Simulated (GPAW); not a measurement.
The system is TePd.

```
CELL_PARAMETERS angstrom
4.15210 0.00000 0.00000
-2.07605 3.59582 0.00000
0.00000 0.00000 5.67190
ATOMIC_POSITIONS crystal
Te 0.66667 0.33333 0.75000
Te 0.33333 0.66667 0.25000
Pd 0.00000 0.00000 0.50000
Pd 0.00000 0.00000 0.00000
```

| Property | Result |
| --- | --- |
| Program | GPAW 26.7.0 |
| Task | relaxation of cell and atoms |
| Functional | PBEsol |
| Dispersion | D3(BJ) |
| Potentials or basis | PAW data sets generated in the run's folder for this functional |
| Cutoff | 600 eV |
| Basis | pw |
| k mesh | 5 × 5 × 3 |
| Occupations | fermi-dirac, width 0.05 eV |
| Spin | no spin polarisation |

At the start: pressure -5.4 GPa; volume 21.17 Å³/atom.

**Question.** How do energy, volume and symmetry change on relaxing?

**Answer.** Over 7 steps the energy falls by 17.6 meV/atom and the volume is 20.22 Å³/atom (-4.5 %); space group P6_3/mmc (No. 194, to 0.05 Å).

Step by step:
| step | energy change (eV) | largest force (eV/Å) | pressure (GPa) | volume (Å³) |
| --- | --- | --- | --- | --- |
| 1 | 0.0000 | 0.0000 | -5.38 | 84.68 |
| 2 | -0.0203 | 0.0000 | -4.59 | 84.04 |
| 3 | -0.0690 | 0.0000 | 0.44 | 80.57 |
| 4 | -0.0694 | 0.0000 | 0.01 | 80.83 |
| 5 | -0.0695 | 0.0000 | -0.02 | 80.85 |
| 6 | -0.0703 | 0.0000 | -0.16 | 80.93 |
| 7 | -0.0704 | 0.0000 | -0.07 | 80.87 |

Final structure:
```
Te Pd
1.0
     4.10425    0.00000    0.00000
    -2.05213    3.55439    0.00000
     0.00000    0.00000    5.54346
Te Pd
2 2
Direct
  0.66667 0.33333 0.75000
  0.33333 0.66667 0.25000
  0.00000 0.00000 0.50000
  0.00000 0.00000 0.00000
```

Caveat: the k mesh is coarse (spacing up to 0.37 Å⁻¹), so the values aren't converged; the real-space grid changes only in steps as the cell moves; pairwise dispersion overbinds metals, which lowers pressure and volume.

The PBEsol+D3(BJ) cell relaxation behind this (4 atoms in its input) needed 2.7 min of wall time on one thread of Arm Neoverse V2. The host was shared with other jobs.
